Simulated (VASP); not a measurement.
**In2Au: relaxation of cell and atoms with LDA**

Crystal: In2Au.

```xyz
3
Lattice="0.0000 3.2510 3.2510 3.2510 0.0000 3.2510 3.2510 3.2510 0.0000" Properties=species:S:1:pos:R:3 pbc="T T T"
In    1.6255    1.6255    1.6255
In    4.8765    4.8765    4.8765
Au    0.0000    0.0000    0.0000
```

```json
{"Program": "VASP 6.6.1", "Task": "relaxation of cell and atoms", "Functional": "LDA", "Potentials or basis": "VASP PAW LDA potentials, release 64 (In_d, Au)", "Cutoff": "600 eV", "k mesh": "10 × 10 × 10", "Occupations": "methfessel-paxton, width 0.1 eV", "Spin": "no spin polarisation", "Further INCAR settings": "ALGO = Normal; EDIFF = 1e-06; IBRION = 2; EDIFFG = -0.01; NSW = 90; ISIF = 3"}
```

| Property | Result |
| --- | --- |
| Relaxed volume | 22.53 Å³/atom |
| Relaxed cell | a = 4.572 Å, b = 4.572 Å, c = 4.572 Å, α = 60.00°, β = 60.00°, γ = 60.00° |
| Space group after relaxing (to 0.05 Å) | Fm-3m (No. 225) |
| Energy gained by relaxing | 1.5 meV/atom |
| Ionic steps | 3 |
| Pressure after relaxing | 0.0 GPa |
| Band gap on the k mesh | none (metal or under the smearing width) |

Step by step:
```
step  energy change (eV)  largest force (eV/Å)  pressure (GPa)  volume (Å³)
   1              0.0000                0.0000           -1.22        68.72
   2             -0.0032                0.0000            0.72        67.01
   3             -0.0044                0.0000            0.00        67.58
```

Final structure:
```xyz
3
Lattice="0.0000 3.2330 3.2330 3.2330 0.0000 3.2330 3.2330 3.2330 0.0000" Properties=species:S:1:pos:R:3 pbc="T T T"
In    1.6165    1.6165    1.6165
In    4.8495    4.8495    4.8495
Au    0.0000    0.0000    0.0000
```

Levels at points of the mesh, in eV from the Fermi level:
| k point | band 16 | band 17 | band 18 | band 19 | band 20 | band 21 | band 22 |
| --- | --- | --- | --- | --- | --- | --- | --- |
| (0.00, 0.00, 0.00) | -4.83 | 0.28 | 3.14 | 3.14 | 3.14 | 3.82 | 3.82 |
| (0.50, 0.00, 0.00) | -4.85 | -4.73 | 0.87 | 0.87 | 1.82 | 2.79 | 3.70 |
| (0.50, 0.50, 0.00) | -4.87 | -4.28 | -1.94 | -1.94 | -0.23 | 2.48 | 9.10 |

It took 2.4 min on 1 thread of Intel(R) Xeon(R) 6975P-C (Granite Rapids), on a shared host, peak memory 0.25 GiB.

The run has no spin-orbit coupling, so splittings on Au are missing. LDA usually gives volumes a few per cent too small.
